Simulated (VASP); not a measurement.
Crystal: LaSi3Ir.

```
Ir La Si
1.0
    -2.13900    2.13900    4.91500
     2.13900   -2.13900    4.91500
     2.13900    2.13900   -4.91500
Ir La Si
1 1 3
Direct
  0.65530 0.65530 0.00000
  0.00000 0.00000 0.00000
  0.41120 0.41120 0.00000
  0.26150 0.76150 0.50000
  0.76150 0.26150 0.50000
```

| Property | Result |
| --- | --- |
| Program | VASP 6.6.1 |
| Task | relaxation of cell and atoms |
| Functional | revPBE |
| Potentials or basis | VASP PAW PBE potentials, release 64 (Ir, La, Si) |
| Cutoff | 600 eV |
| k mesh | 7 × 7 × 7 |
| Occupations | fermi-dirac, width 0.05 eV |
| Spin | no spin polarisation |

At the start: pressure 3.8 GPa; volume 17.99 Å³/atom.

Question: Where does the relaxation end?

Answer: Over 12 steps the energy falls by 7.0 meV/atom and the volume is 18.46 Å³/atom (+2.6 %); space group I4mm (No. 107, to 0.05 Å).

The path:
| step | energy change (eV) | largest force (eV/Å) | pressure (GPa) | volume (Å³) |
| --- | --- | --- | --- | --- |
| 1 | 0.0000 | 0.4801 | 3.80 | 89.95 |
| 2 | 0.0145 | 0.3086 | -4.35 | 95.62 |
| 3 | -0.0335 | 0.1166 | -0.16 | 92.46 |
| 4 | -0.0335 | 0.1172 | -0.11 | 92.41 |
| 5 | -0.0346 | 0.0601 | 0.04 | 92.28 |
| 6 | -0.0347 | 0.0472 | 0.09 | 92.24 |
| 7 | -0.0350 | 0.0247 | -0.06 | 92.33 |
| 8 | -0.0350 | 0.0308 | -0.11 | 92.37 |
| 9 | -0.0351 | 0.0219 | 0.09 | 92.24 |
| 10 | -0.0351 | 0.0233 | 0.06 | 92.27 |
| 11 | -0.0351 | 0.0244 | 0.05 | 92.28 |
| 12 | -0.0352 | 0.0085 | 0.02 | 92.31 |

Final structure:
```
Ir La Si
1.0
    -2.15592    2.15592    4.96516
     2.15592   -2.15592    4.96516
     2.15592    2.15592   -4.96516
Ir La Si
1 1 3
Direct
  0.65387 0.65387 0.00000
  0.99828 0.99828 0.00000
  0.41192 0.41192 0.00000
  0.26271 0.76271 0.50000
  0.76271 0.26271 0.50000
```

Caveat: the PAW data sets were made with another functional, which shifts forces and pressure a little.

The revPBE cell relaxation behind this (5 atoms in its input) took 35 min of wall time on one MPI rank of Intel Xeon Platinum 8375C (Ice Lake). The command was `mpirun -np 1 vasp_std > vasp.out`. The host was shared with other jobs.
